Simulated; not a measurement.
# SiO2: from supercell energies to defect levels (H interstitial)

Method: DFT PBE, scalar-relativistic, plane waves, PAW. Settings: 420 eV cutoff, 2×2×2 k-mesh, shifted by half a step, Gaussian smearing of 0.01 eV, collinear spin in charge 0 alone.

Host crystal, relaxed:

```
Si O
1.0
     5.04701    0.00000   -0.02354
     0.00000    8.40414    0.00000
    -2.50301    0.00000    4.46072
Si O
4 8
Cartesian
  2.1731 7.8877 1.4532
  0.3709 3.6857 2.9839
  -0.3435 0.5374 2.9857
  2.8875 4.7395 1.4514
  3.4736 0.3415 1.9182
  -0.9296 4.5436 2.5189
  1.6945 0.0098 -0.0089
  1.5912 3.8822 1.9290
  0.0138 2.1116 3.0537
  0.8495 4.2119 4.4461
  0.9528 8.0843 2.5082
  2.5302 6.3136 1.3835
```

The H interstitial was set at (0.042, 0.750, 0.083) of the host cell, in a supercell of 48 sites (755 Å³), relaxed at fixed cell in each charge q. In charges +1, -1 some atom moved by up to 2.1 Å, so the relaxed defect can differ in kind from the start: near the site, 3 O at 2.72 Å, 1 O at 2.73 Å, 1 Si at 2.89 Å, 1 Si at 2.90 Å, 1 O at 2.93 Å, 1 O at 2.94 Å became 1 O at 0.98 Å (charge +1); 1 Si at 1.53 Å (charge -1). The host's Kohn–Sham gap is 5.51 eV and its static dielectric constant 4.0 (mean). For each charge: the supercell's free energy over the neutral one with q electrons exchanged at the valence band top, F(q) − F(0) + qE_v; the image-charge term; and the term that aligns the potential far from the defect with the host's.

| q | F(q) − F(0) + qE_v (eV) | image charge (eV) | alignment (eV) |
| --- | --- | --- | --- |
| +1 | -4.026 | 0.571 | -0.031 |
| 0 | 0.000 | 0.000 | 0.000 |
| -1 | 2.672 | 0.571 | -0.101 |

Add the terms and find the levels between neighbouring charges, ε(q/q′) = [A(q′) − A(q)]/(q − q′), with and without the two corrections.

A(q): -3.487 eV for +1, 0.000 eV for 0, 3.142 eV for -1.
```tsv
level	corrected (eV over E_v)	uncorrected (eV)
(+1/0)	3.49	4.03
(0/-1)	3.14	2.67
```

As a check, a point charge in a simple cubic cell of this volume has q²αe²/(2εL) = 0.561 q² eV (e² = 14.40 eV Å, α = 2.837, L = 9.11 Å); the shape of the real cell can change it somewhat. The term grows as q², so it pushes donor levels down and acceptor levels up. The program doubts the alignment for q = -1, so levels beside it are uncertain by about that term.

Which of these charges is lowest with the Fermi level at the valence band top, at mid-gap and at the conduction band bottom?

The line A(q) + qE_F that lies lowest gives the charge: +1 at E_F = 0.00 eV, +1 at E_F = 2.76 eV, -1 at E_F = 5.51 eV. The level (+1/0) lies above (0/-1), so charge 0 is never the lowest: a negative-U pattern, with a direct (+1/-1) level at 3.31 eV. Charges beyond those computed could lie lower near the band edges.

The neutral defect forms at 2.35 eV with atoms taken from and returned to the elements. What are the formation energies at those three Fermi levels, and what share of sites would hold the defect at 1200 K with E_F at mid-gap, if the host still stood at that temperature?

E_f = E_f(0) + A(q) + qE_F = -1.14, 1.62, -0.02 eV. In the dilute limit the share is exp(−E_f/k_BT) = exp(−1.620/0.1034) = 1.6×10⁻⁷, leaving out degeneracy and vibrational entropy. A negative value marks a Fermi level that can't be reached at these chemical potentials: the defect would form first and pull it back. This is the H-rich limit; a poorer supply of H, or a competing compound of it, raises E_f. The small cell and the narrow Kohn–Sham gap leave errors of tenths of an eV or more, which change the share by orders of magnitude.

Cost: 4 runs of about 47 core-minutes in all, on Intel Xeon 6975P-C (Granite Rapids) (shared hosts).